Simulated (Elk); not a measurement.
## Where the states of RbCl lie

```
CELL_PARAMETERS angstrom
0.00000 3.30871 3.30871
3.30871 0.00000 3.30871
3.30871 3.30871 0.00000
ATOMIC_POSITIONS crystal
Rb 0.00000 0.00000 0.00000
Cl 0.50000 0.50000 0.50000
```

Conventional cell: a = 6.617 Å, b = 6.617 Å, c = 6.617 Å, α = 90.00°, β = 90.00°, γ = 90.00°. Rb (atom 1) has 6 Cl at 3.31 Å as nearest neighbours. Cl (atom 2) is surrounded by 6 Rb at 3.31 Å.

Structure from Materials Project entry mp-23295 (possibly hypothetical), not relaxed further.

The calculation used DFT, PBE, all-electron APW+lo, Dirac cores, scalar-relativistic bands in Elk 11.2.3 with local patches.

Sampling and basis: a Γ-centred 6×6×6 k mesh, Fermi–Dirac smearing of 0.0136 eV, R·Kmax = 8 on the mean sphere radius, lmax = 10, no spin polarisation; local orbitals for empty d or f shells were added to the species files; no run of a second program bears this one out, and levels, gaps and moments can depend on Elk's basis and start.

States per eV and cell, averaged over 0.4 eV, from -8.3 to 5.7 eV, with energies (bin centres) from the valence-band top; empty bins are left out. The partial columns, the largest 3 alone, are parts inside the muffin-tin spheres by angular momentum, or the part between the spheres (interstitial), summed over atoms of an element.

| E (eV) | total | Rb p | Cl p | interstitial |
| --- | --- | --- | --- | --- |
| -8.2 | 7.24 | 6.39 | 0.03 | 0.79 |
| -7.9 | 8.32 | 7.36 | 0.02 | 0.88 |
| -0.9 | 0.90 | 0.01 | 0.55 | 0.32 |
| -0.5 | 6.25 | 0.09 | 4.05 | 2.04 |
| -0.1 | 7.82 | 0.13 | 5.26 | 2.37 |
| 0.2 | 0.59 | 0.01 | 0.41 | 0.17 |
| 5.3 | 0.03 | 0.00 | 0.00 | 0.03 |
| 5.6 | 0.13 | 0.00 | 0.01 | 0.10 |

Q: Which of the resolved shells contributes most in the top eV of the valence band?

A: Cl p, with 66 % of all states there; Rb p follows with 2 %.

The Elk run behind this (2 atoms in its input) took 77 s (wall time) on one thread of Arm Neoverse V1. Launch command: `OMP_NUM_THREADS=1 elk`. The host was shared with other jobs.
